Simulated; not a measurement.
# Is this Nb₄N₃ structure a true minimum?

It was relaxed at this level from a Materials Project cell.

Method: DFT PBE, scalar-relativistic, plane waves, PAW. Plane waves to 420 eV, a k mesh through Γ of 12×12×12 on the computed 7-atom cell and Gaussian smearing (0.10 eV); no spin polarisation.

The cell below (7 atoms, space group I4/mmm (No. 139)) is relaxed within its symmetry.

```xyz
7
Lattice="-2.2012 2.2012 4.3288 2.2012 -2.2012 4.3288 2.2012 2.2012 -4.3288" Properties=species:S:1:pos:R:3 pbc="T T T"
Nb    2.2012    0.0000    0.0000
Nb    0.0000    0.0000    6.4579
Nb    0.0000    0.0000    2.1996
Nb    0.0000    2.2012    0.0000
N     2.2012    0.0000    2.1644
N     0.0000    2.2012    2.1644
N     0.0000    0.0000    0.0000
```

For the test it was strained at random (σ = 1.5 % a component), the atoms were moved at random (σ = 0.15 Å), and all was relaxed again on a coarse 6×6×6 mesh (in the run’s order of axes) with 0.20 eV smearing, with no symmetry imposed.

Question: What happens?

Answer: It returns, within 1 meV/atom of the unmoved cell on that mesh and with the same symmetry when read at 0.1 Å. No instability shows in this cell; modes of other wave vectors, which need another repeat, aren't tested.

Wall time of the runs with 7 atoms in the input, where recorded: PBE single point, 4.9 s; PBE cell relaxation (2 runs), 2.9 to 4.2 min each. They ran on one thread of Intel Xeon Platinum 8259CL (Skylake/Cascade Lake). The times give a sense of scale, and aren't a controlled comparison. The hosts were shared, and the program was a development build.
